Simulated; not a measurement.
A one-shot G0W0 calculation of BAs (F-43m) from a database of computed structures with the program, at the level G0W0@PBE with 202 empty bands, a screening cutoff of 220 eV and a 6×6×6 mesh. The geometry is the r2SCAN minimum.

```yaml
crystal:
  lattice:
    - [0.0, 2.3918674372, 2.3918674372]
    - [2.3918674372, 0.0, 2.3918674372]
    - [2.3918674372, 2.3918674372, 0.0]
  atoms:
    - { symbol: B, position: [0.25, 0.25, 0.25] }
    - { symbol: As, position: [0.0, 0.0, 0.0] }
kpoints:
  mp_grid: { grid: [6, 6, 6] }
hamiltonian:
  xc: pbe
scf:
  occupations: { method: fixed }
gw:
  n_empty_bands: 202
  ecut_chi: 220
  qp_bands: [v2, c2]
  qp_kpoints: band_edges
  screening: { model: godby_needs }
```

The output follows, shortened, with numbered blanks.
```
Pseudopotential: B, paw, valence charge 3, recommended cutoff 420 eV (normal)
Pseudopotential: As, paw, valence charge 15, recommended cutoff 420 eV (normal)
Functional definition: PBE
  parameter kappa = 0.804
  parameter beta = 0.06672455060314922
  exchange = pbe_x(kappa = kappa, mu = beta*pi^2/3)
  correlation = pbe_c(beta = beta)
Crystal: 2 atoms, lattice volume = 27.368 Å³
Basis set: ecut = 420 eV, 531 PW (Γ)
Bands: 13, of which v1, the nominal top of the filled ones, is band 9 counted from 1 (8 counted from 0)
Symmetry: 24 space group operations
Space group: F-43m (ITA 216)
k-points: 16 of 216 (time reversal used)
SCF 1 converged in 6 iterations: F = -5012.083380 eV  dr2 = 1.28e-9
Free energy (F): -5012.083380 eV
Fermi energy:    11.064476 eV
--- Band table (eV; the first three rows and the last of 16) ---
  k-point 0: bands = […, -24.7178, -24.7178, -4.3023, 11.0645, 11.0645, 11.0645, 14.3376, 14.3376, 14.3376, 15.6848]
  k-point 1: bands = […, -24.7176, -24.7176, -3.8510, 8.1143, 10.3865, 10.3865, 14.3449, 15.2221, 15.2221, 17.6747]
  k-point 2: bands = […, -24.7164, -24.7164, -2.5906, 4.3487, 9.5559, 9.5559, 13.9016, 15.8940, 15.8940, 19.7411]
  k-point 15: bands = […, -24.7214, -24.7138, -0.0262, 2.8894, 5.9401, 6.1368, 14.8472, 15.0505, 19.7059, 19.9403]
--- G₀W₀: ω_p = 30.1143 eV, 216 q-points, 202 empty bands' worth ---
    ik  band        ε_KS         Σx   Σc(E_QP)       V_xc       Z   E_QP_lin       E_QP  E_QP is
     0     8  [1]
     0     9     11.0645   -16.4314     0.7726   -15.0332  0.8027    10.4375    10.4389  root
     0    10     14.3376    -9.1315    -4.4451   -13.7891  0.8053    14.5502    14.5500  root
     0    11     14.3376    -9.1315    -4.4451   -13.7891  0.8053    14.5502    14.5500  root
     1     8     10.3865   -16.3595     0.9647   -14.7473  0.8014     9.7374     9.7390  root
     1     9  [2]
     1    10     14.3449    -9.5866    -4.6943   -14.5084  0.8015    14.5726    14.5723  root
     1    11     15.2221    -9.0349    -4.7378   -14.0144  0.8017    15.4642    15.4638  root
     2     8      9.5559   -16.6075     1.3373   -14.5672  0.7985     8.8507     8.8529  root
     2     9      9.5559   -16.6075     1.3373   -14.5672  0.7985     8.8507     8.8529  root
     2    10     13.9016    -9.9004    -4.6568   -14.7465  0.8020    14.0911    14.0908  root
     2    11     15.8940    -8.2639    -4.9971   -13.5069  0.8017    16.1403    16.1399  root
     3     8      9.2514   -16.7344     1.4825   -14.5263  0.7972     8.5234     8.5259  root
     3     9      9.2514   -16.7344     1.4825   -14.5263  0.7972     8.5234     8.5259  root
     3    10     13.7286   -10.0365    -4.6307   -14.8448  0.8023    13.9063    13.9061  root
     3    11     15.8512    -7.9078    -4.9641   -13.0931  0.8042    16.0727    16.0724  root
     4     8      9.3627   -16.2837     1.3053   -14.2806  0.7989     8.6628     8.6649  root
     4     9  [3]
     4    10     13.3130    -8.6015    -4.2464   -12.9753  0.8086    13.4405    13.4404  root
     4    11     16.6741    -8.6651    -5.6257   -14.5541  0.7895    16.9379    16.9374  root
     9     8      7.6255   -16.6805     2.0411   -13.8305  0.7913     6.8129     6.8166  root
     9     9      7.6255   -16.6805     2.0411   -13.8305  0.7913     6.8129     6.8166  root
     9    10     12.3484    -8.2897    -4.0707   -12.3750  0.8125    12.3630    12.3630  root
     9    11     14.2028    -7.1511    -4.6702   -11.8644  0.8117    14.2459    14.2459  root
    12     8  [4]
    12     9      7.0058   -16.8287     2.2955   -13.6886  0.7881     6.1568     6.1612  root
    12    10     12.5061    -7.9251    -4.1777   -12.0153  0.8132    12.4186    12.4186  root
    12    11     12.5151    -7.6361    -4.2257   -11.9234  0.8163    12.5768    12.5768  root
```

The points are ik 0 = (0, 0, 0) (Γ), ik 1 = (0, 0, 1/6), ik 2 = (0, 0, 1/3), ik 3 = (0, 0, -1/2), ik 4 = (0, 1/6, 1/6), ik 9 = (0, 1/3, 1/3), ik 12 = (0, -1/2, -1/2); band 9 is the last filled one.

Task: What stood in the gaps? They hold quasiparticle rows.

Result:
```
[1]
     0     8     11.0645   -16.4314     0.7726   -15.0332  0.8027    10.4375    10.4389  root
[2]
     1     9     10.3865   -16.3595     0.9647   -14.7473  0.8014     9.7374     9.7390  root
[3]
     4     9      9.3627   -16.2837     1.3053   -14.2806  0.7989     8.6628     8.6649  root
[4]
    12     8      7.0058   -16.8287     2.2955   -13.6886  0.7881     6.1568     6.1612  root
```
The trailing digits, and the zero of the energies, depend on the potentials and thresholds.

It took 29 s on 1 × NVIDIA H100 80GB HBM3 with 4 threads of AMD EPYC 7R13 Processor (Zen 3), with other jobs on the host, load about 4.0 per core; peak host memory 1.8 GiB.

(Simulation; spin polarisation is off.)

The runs are scalar-relativistic, without spin-orbit coupling.
